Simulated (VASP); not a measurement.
# NbIr: relaxation of cell and atoms with PBE

Crystal: NbIr.

```
CELL_PARAMETERS angstrom
2.85035 0.00000 0.00000
0.00000 2.85035 0.00000
0.00000 0.00000 3.86100
ATOMIC_POSITIONS crystal
Ir 0.00000 0.00000 0.00000
Nb 0.50000 0.50000 0.50000
```

- Program: VASP 6.6.1
- Task: relaxation of cell and atoms
- Functional: PBE
- Potentials or basis: VASP PAW PBE potentials, release 64 (Ir, Nb_sv)
- Cutoff: 600 eV
- k mesh: 9 × 9 × 7
- Occupations: fermi-dirac, width 0.05 eV
- Spin: no spin polarisation
- Target pressure: 20 GPa
- Further INCAR settings: ALGO = Normal; EDIFF = 1e-06; IBRION = 2; EDIFFG = -0.02; NSW = 40; ISIF = 3
- Target pressure: 20 GPa

```json
{
  "Relaxed volume": "14.98 Å³/atom",
  "Relaxed cell": "a = 2.795 Å, b = 2.795 Å, c = 3.837 Å, α = 90.00°, β = 90.00°, γ = 90.00°",
  "Space group after relaxing (to 0.05 Å)": "P4/mmm (No. 123)",
  "Energy change on relaxing (the enthalpy is what falls)": "+55.1 meV/atom",
  "Ionic steps": "7",
  "Pressure after relaxing": "20.2 GPa",
  "Band gap on the k mesh": "none (metal or under the smearing width)"
}
```

Step by step:
| step | energy change (eV) | largest force (eV/Å) | pressure (GPa) | volume (Å³) |
| --- | --- | --- | --- | --- |
| 1 | 0.0000 | 0.0000 | 6.05 | 31.37 |
| 2 | 1.5826 | 0.0000 | 96.57 | 25.57 |
| 3 | 0.0975 | 0.0000 | 19.02 | 30.09 |
| 4 | 0.1070 | 0.0000 | 19.90 | 30.01 |
| 5 | 0.1103 | 0.0000 | 20.22 | 29.99 |
| 6 | 0.1103 | 0.0000 | 20.18 | 29.97 |
| 7 | 0.1101 | 0.0000 | 20.19 | 29.97 |

Final structure:
```
CELL_PARAMETERS angstrom
2.79474 0.00000 0.00000
0.00000 2.79474 0.00000
0.00000 0.00000 3.83706
ATOMIC_POSITIONS crystal
Ir 0.00000 0.00000 0.00000
Nb 0.50000 0.50000 0.50000
```

Levels at points of the mesh, in eV from the Fermi level:
```csv
k point,band 7,band 8,band 9,band 10,band 11,band 12,band 13,band 14,band 15
"(0.00, 0.00, 0.00)",-5.79,-2.31,-2.31,-1.10,-0.14,1.55,3.94,4.80,4.83
```

It took 3.1 min on 1 thread of Intel(R) Xeon(R) Platinum 8375C CPU @ 2.90GHz (Ice Lake) (shared host), peak memory 0.18 GiB.

Caveat: the cell is relaxed towards a set pressure, so the enthalpy falls and the energy may rise. Spin-orbit coupling is left out, which matters for the levels of Ir.
